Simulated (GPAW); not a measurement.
Mn3AgN:

```
Ag Mn N
1.0
     4.01950    0.00000    0.00000
     0.00000    4.01950    0.00000
     0.00000    0.00000    4.01950
Ag Mn N
1 3 1
Direct
  0.00000 0.00000 0.00000
  0.50000 0.50000 0.00000
  0.50000 0.00000 0.50000
  0.00000 0.50000 0.50000
  0.50000 0.50000 0.50000
```

Base run:

* Program: GPAW 26.7.0
* Functional: PBEsol
* Potentials or basis: PAW data sets generated in the run's folder for this functional
* Cutoff: 800 eV
* Basis: pw
* k mesh: 5 × 5 × 5
* Occupations: fermi-dirac, width 0.05 eV
* Spin: collinear spin, ferromagnetic start
* Starting moments: [0.0, 4.0, 4.0, 4.0, 0.0] μB

Its results: pressure -10.0 GPa; net moment 9.66 μB per cell; site moments Ag +0.05; Mn +3.12; N -0.05 μB.

Problem. The run is repeated on the same cell with these changes: functional from PBEsol to PBE; potentials or basis from PAW data sets generated in the run's folder for this functional to GPAW PAW data sets (gpaw-data 1.2.1). What comes out?

Solution. Pressure -2.3 GPa; net moment 9.80 μB per cell; site moments Ag +0.05; Mn +3.18; N -0.04 μB.

Caveats: only a ferromagnetic start was run, and an antiferromagnetic order may lie lower in energy.

Wall time of the runs with 5 atoms in the input: PBE band structure, 11 min; PBEsol band structure, 11 min. They ran on one thread of Arm Neoverse V1. Each time covers all that its run computed. The hosts were shared with other jobs.
